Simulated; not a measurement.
CaSi:

```
CELL_PARAMETERS angstrom
2.29500 -5.39750 0.00000
2.29500 5.39750 0.00000
0.00000 0.00000 3.91000
ATOMIC_POSITIONS crystal
Ca 0.36000 0.64000 0.25000
Ca 0.64000 0.36000 0.75000
Si 0.07000 0.93000 0.25000
Si 0.93000 0.07000 0.75000
```

| Property | Result |
| --- | --- |
| Program | unnamed code |
| Task | single point |
| Functional | PBEsol |
| Potentials or basis | all-electron LAPW, scalar-relativistic |
| Cutoff | 188 eV (chosen from the basis error) |
| Basis error allowed | 0.001 eV/atom |
| k mesh | 6 × 6 × 7 |
| Occupations | fermi-dirac, width 0.05 eV |
| Spin | no spin polarisation |

On this cell: pressure -2.8 GPa; largest force 0.200 eV/Å; band gap on the k mesh none (metal or under the smearing width).

The same run follows on a disturbed copy (atoms moved at random, drawn with an rms of 0.05 Å):

```
CELL_PARAMETERS angstrom
2.29500 -5.39750 0.00000
2.29500 5.39750 0.00000
0.00000 0.00000 3.91000
ATOMIC_POSITIONS crystal
Ca 0.36082 0.64946 0.25669
Ca 0.64103 0.35736 0.73773
Si 0.05106 0.91726 0.25660
Si 0.92161 0.06747 0.74186
```

What does the disturbed cell give?

The energy (extrapolated to zero smearing) moves by +11.5 meV/atom; pressure -2.7 GPa; largest force 0.522 eV/Å; band gap on the k mesh none (metal or under the smearing width).

Forces on the atoms (eV/Å):
```
Ca  -0.204 -0.228 -0.183
Ca  -0.152  0.323  0.216
Si   0.233  0.161 -0.439
Si   0.123 -0.256  0.406
```

Stress tensor (GPa, compression positive):
```
-2.83 -0.08 -0.02
-0.08 -2.65  0.43
-0.02  0.43 -2.57
```

Cost: of two timed runs behind this (PBEsol single point; inputs of 4 atoms), the shorter needed 10 s of wall time and the longer 50 s, on 2 threads of Arm Neoverse V2. Launch command: `dft run input.yaml --threads 2 --pin off --max-ram 8192MiB --backend cpu --events-out ev --progress --plain --runs-dir out`. The hosts were shared, so the times are rough. The program was a development build.
